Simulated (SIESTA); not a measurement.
SiO2:

```
CELL_PARAMETERS angstrom
4.23317 0.00000 0.00000
0.00000 4.23317 0.00000
0.00000 0.00000 2.69349
ATOMIC_POSITIONS crystal
Si 0.00000 0.00000 0.00000
Si 0.50000 0.50000 0.50000
O 0.80684 0.19316 0.50000
O 0.30684 0.30684 0.00000
O 0.19316 0.80684 0.50000
O 0.69316 0.69316 0.00000
```

The cell comes from a database or a generator and needn't be the stable form of this composition.

Program: SIESTA 5.4.2. Alike in all runs: task band structure; no spin polarisation; cell as given; k mesh 6 × 6 × 10; smearing fermi-dirac 0.05 eV; grid cutoff 800 Ry; energy shift 0.003 Ry.

Question: Order these runs on this cell by their pressure, lowest first.
A. level LDA; potentials or basis PseudoDojo 0.4 standard (LDA files), DZP (energy shift 0.003 Ry)
B. level PBEsol; potentials or basis PseudoDojo 0.4 standard (PBEsol files), DZP (energy shift 0.003 Ry)
C. level PBE; potentials or basis PseudoDojo 0.4 standard (PBE files), DZP (energy shift 0.003 Ry)

Answer: A (-12.4 GPa), B (-4.3 GPa), C (2.4 GPa).

Caveats: the basis of atomic orbitals isn't converged, which shifts pressures, moduli and gaps.

Wall-clock times with 6 atoms in the input: PBEsol band structure, 2.4 min; PBE band structure, 2.5 min; LDA band structure, 2.5 min. They ran on one thread of Arm Neoverse V1. Launch command of the longest: `siesta < SiO2.fdf > SiO2.out 2>&1`. Each time covers all that its run computed. The hosts were shared with other jobs.
